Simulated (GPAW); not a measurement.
MoS2:

```xyz
3
Lattice="3.2275 0.0000 0.0000 -1.6137 2.7951 0.0000 0.0000 0.0000 6.3125" Properties=species:S:1:pos:R:3 pbc="T T T"
Mo    0.0000    0.0000    3.1562
S     1.6137    0.9317    4.7008
S     0.0000    1.8634    1.6117
```

Measurements of this composition are mostly on another form, of space group No. 194.

* Program: GPAW 26.7.0
* Task: relaxation of cell and atoms
* Functional: PBEsol
* Dispersion: D4
* Potentials or basis: PAW data sets generated in the run's folder for this functional
* Cutoff: 600 eV
* Basis: pw
* k mesh: 9 × 9 × 4
* Occupations: fermi-dirac, width 0.05 eV
* Spin: no spin polarisation

At the start: pressure -5.4 GPa; volume 18.98 Å³/atom.

**Question.** How do energy, volume and symmetry change on relaxing?

**Answer.** Over 13 steps the energy falls by 48.1 meV/atom and the volume is 16.25 Å³/atom (-14.4 %); space group P-3m1 (No. 164, to 0.05 Å).

The path:
| step | energy change (eV) | largest force (eV/Å) | pressure (GPa) | volume (Å³) |
| --- | --- | --- | --- | --- |
| 1 | 0.0000 | 0.0247 | -5.39 | 56.94 |
| 2 | -0.0172 | 0.1494 | -4.31 | 56.43 |
| 3 | -0.0638 | 0.6443 | 0.86 | 53.87 |
| 4 | -0.0766 | 0.5997 | 1.28 | 53.27 |
| 5 | -0.1049 | 0.1619 | 0.50 | 51.72 |
| 6 | -0.1063 | 0.0589 | -0.11 | 51.71 |
| 7 | -0.1075 | 0.0050 | -0.63 | 51.77 |
| 8 | -0.1101 | 0.0982 | -1.36 | 51.71 |
| 9 | -0.1163 | 0.2304 | -2.31 | 51.32 |
| 10 | -0.1280 | 0.3647 | -3.02 | 50.26 |
| 11 | -0.1367 | 0.3436 | -2.54 | 49.02 |
| 12 | -0.1421 | 0.1842 | -1.37 | 48.89 |
| 13 | -0.1442 | 0.0053 | 0.04 | 48.75 |

Final structure:
```xyz
3
Lattice="3.1435 0.0000 0.0000 -1.5718 2.7224 0.0000 0.0000 0.0000 5.6961" Properties=species:S:1:pos:R:3 pbc="T T T"
Mo    0.0000    0.0000    2.8480
S     1.5718    0.9075    4.4193
S     0.0000    1.8149    1.2768
```

Caveat: the real-space grid changes only in steps as the cell moves.

Timing: the PBEsol+D4 cell relaxation behind this (3 atoms in its input) took 13 min on one thread of Arm Neoverse V2. The host was shared with other jobs.
